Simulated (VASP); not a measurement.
Here is a VASP 6.6.1 calculation.

Contents of INCAR:

```
PREC = Accurate
ENCUT = 520
EDIFF = 1E-6
ISMEAR = -1
SIGMA = 0.02
LREAL = Auto
LASPH = True
NELM = 100
ALGO = Fast
ISIF = 2
LWAVE = False
LCHARG = False
GGA = PE
NBANDS = 84
```

The input KPOINTS:

```
regular mesh
0
Gamma
  4 4 5
```

The input POSCAR:

```
Si3N4
1.0
    7.7809000000      0.0000000000      0.0000000000
   -3.8904500000      6.7384570643      0.0000000000
    0.0000000000      0.0000000000      5.6407000000
Si N
12 16
Direct
    0.0823729307      0.5119632815      0.6902911488
    0.4880367185      0.5704096492      0.6902911488
    0.4295903508      0.9176270693      0.6902911488
    0.5119632815      0.0823729307      0.1902911488
    0.5704096492      0.4880367185      0.1902911488
    0.9176270693      0.4295903508      0.1902911488
    0.2535280440      0.1675061945      0.4829400685
    0.8324938055      0.0860218495      0.4829400685
    0.9139781505      0.7464719560      0.4829400685
    0.1675061945      0.2535280440      0.9829400685
    0.0860218495      0.8324938055      0.9829400685
    0.7464719560      0.9139781505      0.9829400685
    0.0000000000      0.0000000000      0.4837975713
    0.0000000000      0.0000000000     -0.0162024287
    0.3333333333      0.6666666667      0.6328893593
    0.6666666667      0.3333333333      0.1328893593
    0.6556870945      0.6101023221      0.4631319078
    0.3898976779      0.0455847724      0.4631319078
    0.9544152276      0.3443129055      0.4631319078
    0.6101023221      0.6556870945      0.9631319078
    0.0455847724      0.3898976779      0.9631319078
    0.3443129055      0.9544152276      0.9631319078
    0.3154757882      0.3187071672      0.7295412314
    0.6812928328      0.9967686210      0.7295412314
    0.0032313790      0.6845242118      0.7295412314
    0.3187071672      0.3154757882      0.2295412314
    0.9967686210      0.6812928328      0.2295412314
    0.6845242118      0.0032313790      0.2295412314
```

Potentials or basis: VASP PAW PBE potentials, release 64 (Si, N).

Command:

```console
$ cat potpaw_PBE.64/Si/POTCAR potpaw_PBE.64/N/POTCAR > POTCAR
$ mpirun -np 1 vasp_std > vasp.out
```

Problem. Predict the largest force.

Solution. 0.016 eV/Å.

Problem. Estimate the band gap on the k mesh.

Solution. 4.68 eV, indirect (least direct gap 4.74 eV).

Forces in eV/Å, atoms in the order of the input:
```
Si  -0.009  0.001 -0.005
Si   0.003 -0.008 -0.005
Si   0.006  0.007 -0.005
Si   0.006 -0.007 -0.005
Si  -0.009 -0.001 -0.005
Si   0.003  0.008 -0.005
Si  -0.002  0.002  0.002
Si   0.000 -0.003  0.002
Si   0.003  0.001  0.002
Si   0.003 -0.001  0.002
Si  -0.002 -0.002  0.002
Si   0.000  0.003  0.002
N    0.000  0.000  0.000
N    0.000  0.000  0.000
N    0.000  0.000  0.016
N    0.000  0.000  0.016
N    0.000 -0.001  0.001
N    0.001  0.000  0.001
N    0.000  0.001  0.001
N    0.000 -0.001  0.001
N    0.000  0.001  0.001
N    0.001  0.000  0.001
N   -0.008  0.000 -0.004
N    0.004 -0.007 -0.004
N    0.004  0.007 -0.004
N    0.004 -0.007 -0.004
N   -0.008  0.000 -0.004
N    0.004  0.007 -0.004
```

Caveat: an odd mesh through Γ misses points on the zone boundary, where band edges often lie.

Cost: the PBE single point behind this (28 atoms in its input) took 5.6 min of wall time on one MPI rank of Intel Xeon Platinum 8559C (Emerald Rapids). The host was shared with other jobs, which can slow a run.
